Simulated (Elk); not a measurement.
**AlP under changes of volume**

One of the cells (20.651 Å³/atom); the others are scaled copies at fixed shape and fractional positions:

```
CELL_PARAMETERS angstrom
0.00000 2.74355 2.74355
2.74355 0.00000 2.74355
2.74355 2.74355 0.00000
ATOMIC_POSITIONS crystal
P 0.75000 0.75000 0.75000
Al 0.00000 0.00000 0.00000
```

```yaml
Program: Elk 11.2.3 (patched build)
Functional: PBEsol
Potentials_or_basis: APW+lo converged
rgkmax: 10
k_mesh: 8 × 8 × 8
Occupations: fermi-dirac, width 0.05 eV
Spin: no spin polarisation
```

| volume (Å³/atom) | energy over the lowest point (meV/atom) | gap on the mesh (eV) |
| --- | --- | --- |
| 19.031 | ? | ? |
| 19.436 | 14.49 | 1.35 |
| 19.841 | 4.77 | 1.39 |
| 20.651 | 0.00 | 1.47 |
| 21.056 | 4.05 | 1.51 |
| 21.461 | 11.84 | 1.54 |

Question: What does the run at 19.031 Å³/atom give?

Answer: Energy over the lowest point 29.79 meV/atom; gap on the mesh 1.30 eV.

Worked out: A Birch-Murnaghan fit of order 3 (a polynomial in V^(-2/3)) to the other rows has its minimum at 20.46 Å³/atom with B0 = V·E''(V) = 87 GPa and B' = 4.0. It gives 29.80 meV/atom at 19.031 Å³/atom, against the run's 29.79. A straight line through the other rows of the gap, of slope 1.95 eV per unit of ln V, extrapolates to 1.31 eV, against the run's 1.30.

Energies are extrapolated to zero smearing.

Caveats: some core charge leaks from the spheres.

A mesh can miss the band edges.

Cost: 6 timed runs behind this (PBEsol equation of state; inputs of 2 atoms) needed 35 to 47 s of wall time each (median 38 s), on 4 threads of Intel Xeon 6975P-C (Granite Rapids). Launch command: `OMP_NUM_THREADS=4 elk`. The hosts were shared, so the times are rough.
